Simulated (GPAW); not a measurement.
VSe2:

```xyz
3
Lattice="3.3550 0.0000 0.0000 -1.6775 2.9055 0.0000 0.0000 0.0000 6.1340" Properties=species:S:1:pos:R:3 pbc="T T T"
Se    1.6775    0.9685    4.6005
Se    0.0000    1.9370    1.5335
V     0.0000    0.0000    0.0000
```

Base run:

- Program: GPAW 26.7.0
- Functional: LDA
- Potentials or basis: the program's PAW data sets (release 1.2.1) made for this functional
- Cutoff: 450 eV
- Basis: pw
- k mesh: 7 × 7 × 4
- Occupations: fermi-dirac, width 0.05 eV
- Spin: collinear spin, ferromagnetic start
- Starting moments: [0.0, 0.0, 3.0] μB

Its results: band gap on the k mesh none (metal or under the smearing width); pressure -4.6 GPa; net moment 0.48 μB per cell; site moments Se -0.01; V +0.45 μB; largest force 0.036 eV/Å.

**Question.** The run is repeated on the same cell with these changes: functional from LDA to PBEsol; potentials or basis from the program's PAW data sets (release 1.2.1) made for this functional to PAW data sets generated in the run's folder for this functional. What comes out?

**Answer.** Band gap on the k mesh none (metal or under the smearing width); pressure -1.4 GPa; net moment 0.61 μB per cell; site moments Se -0.03; V +0.60 μB; largest force 0.211 eV/Å.

Caveats: the cutoff is short for stress and forces, so pressures can be off by a GPa or more; this functional lacks dispersion, which binds the layers, so the pressure and a relaxed spacing across them are unreliable (some runs).

Wall time of the runs with 3 atoms in the input: PBEsol single point, 45 s on one thread of Arm Neoverse V2; LDA single point, 46 s on one thread of Arm Neoverse V1. This isn't a like-for-like benchmark. The hosts were shared, so the times are rough.
